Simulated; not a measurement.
Theory: DFT PBE, scalar-relativistic, plane waves, PAW. Settings: cutoff 420 eV, Γ-centred meshes spaced at most about 0.3 Å⁻¹, and about 0.25 Å⁻¹ or finer for metals (2π included), Gaussian smearing. No spin polarisation in the final relaxations.

Temperature and zero-point effects are left out.

Two forms of ZrSe₃ were relaxed alike.

A.

```cif
data_structure
_symmetry_space_group_name_H-M 'Im-3m'
_symmetry_Int_Tables_number 229
_cell_length_a 5.6288
_cell_length_b 5.6288
_cell_length_c 5.6288
_cell_angle_alpha 90.000
_cell_angle_beta 90.000
_cell_angle_gamma 90.000
_cell_volume 178.34
loop_
_atom_site_label
_atom_site_type_symbol
_atom_site_symmetry_multiplicity
_atom_site_Wyckoff_symbol
_atom_site_fract_x
_atom_site_fract_y
_atom_site_fract_z
_atom_site_occupancy
Zr1 Zr 2 a 0.00000 0.00000 0.00000 1
Se1 Se 6 b 0.50000 0.00000 0.00000 1
```

B.

```cif
data_structure
_symmetry_space_group_name_H-M 'P-6m2'
_symmetry_Int_Tables_number 187
_cell_length_a 6.3590
_cell_length_b 6.3590
_cell_length_c 3.6942
_cell_angle_alpha 90.000
_cell_angle_beta 90.000
_cell_angle_gamma 120.000
_cell_volume 129.37
loop_
_atom_site_label
_atom_site_type_symbol
_atom_site_symmetry_multiplicity
_atom_site_Wyckoff_symbol
_atom_site_fract_x
_atom_site_fract_y
_atom_site_fract_z
_atom_site_occupancy
Zr1 Zr 1 e 0.66667 0.33333 0.00000 1
Se1 Se 3 k 0.49051 0.50949 0.50000 1
```

Task: Which is lower in energy, and by how much?

Result: B is lower, by 0.34 eV/atom. A has space group Im-3m (No. 229), 22.3 Å³/atom and no gap on its mesh; B has space group P-6m2 (No. 187), 32.3 Å³/atom and no gap. The lower one is the more open, so pressure narrows the difference. In A, Zr is surrounded by 6 Se at 2.81 Å; Se has 2 Zr at 2.81 Å and 4 Se at 2.81 Å. In B, Zr has 6 Se at 2.68 Å; around Se lie 2 Zr at 2.68 Å and 2 Se at 3.00 Å. Both come from invented guesses. A third cell relaxed alike, in P2_1/m (a cell as deposited in COD), lies 0.40 eV/atom below the lower of the two.

Cells relaxed within their symmetry can be saddle points.

Time and hardware: 3 of the runs behind this (PBE cell relaxation; inputs of 4 to 8 atoms) needed 42 s to 3.9 min of wall time each, on one thread of AMD EPYC 7R43 (Zen 3). Launch command: `dft run input.yaml --threads 1 --pin off --max-ram 2560MiB --backend cpu --events-out ev --progress --plain --runs-dir out`. The hosts were shared with other jobs. The program was a development build.
